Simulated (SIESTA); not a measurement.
**NbRu under changes of volume**

One of the cells (16.462 Å³/atom); the others are scaled copies at fixed shape and fractional positions:

```
Ru Nb
1.0
     3.20509    0.00000    0.00000
     0.00000    3.20509    0.00000
     0.00000    0.00000    3.20509
Ru Nb
1 1
Direct
  0.50000 0.50000 0.50000
  0.00000 0.00000 0.00000
```

- Program: SIESTA 5.4.2
- Functional: PBEsol
- Potentials or basis: PseudoDojo 0.4 standard (PBEsol files)
- Basis: DZP (energy shift 0.003 Ry; two zetas on semicore shells)
- Grid cutoff: 800 Ry
- Energy shift: 0.003 Ry
- k mesh: 8 × 8 × 8
- Occupations: fermi-dirac, width 0.05 eV
- Spin: no spin polarisation

```tsv
volume (Å³/atom)	energy over the lowest point (meV/atom)	pressure (GPa)
15.171	10.61	8.4
15.494	0.00	2.5
15.817	0.44	-2.6
16.462	30.08	-11.5
16.785	57.37	-15.2
17.108	?	?
```

Problem. What does the run at 17.108 Å³/atom give?

Solution. Energy over the lowest point 91.86 meV/atom; pressure -18.7 GPa.

Worked out: A Birch-Murnaghan fit of order 3 (a polynomial in V^(-2/3)) to the other rows has its minimum at 15.64 Å³/atom with B0 = V·E''(V) = 253 GPa and B' = 4.2. It gives 91.86 meV/atom at 17.108 Å³/atom, against the run's 91.86, and -dE/dV = -18.8 GPa, against -18.7.

Energies are extrapolated to zero smearing.

Caveats: the basis of atomic orbitals isn't converged, which shifts pressures, moduli and gaps.

Run times: 6 timed runs behind this (PBEsol single point; inputs of 2 atoms) took 1.8 to 2.1 min of wall time each (median 1.9 min), on one thread of AMD EPYC 7R43 (Zen 3). Launch command of the longest: `siesta NbRu.fdf > NbRu.out 2>&1`. The hosts were shared, so the times are rough.
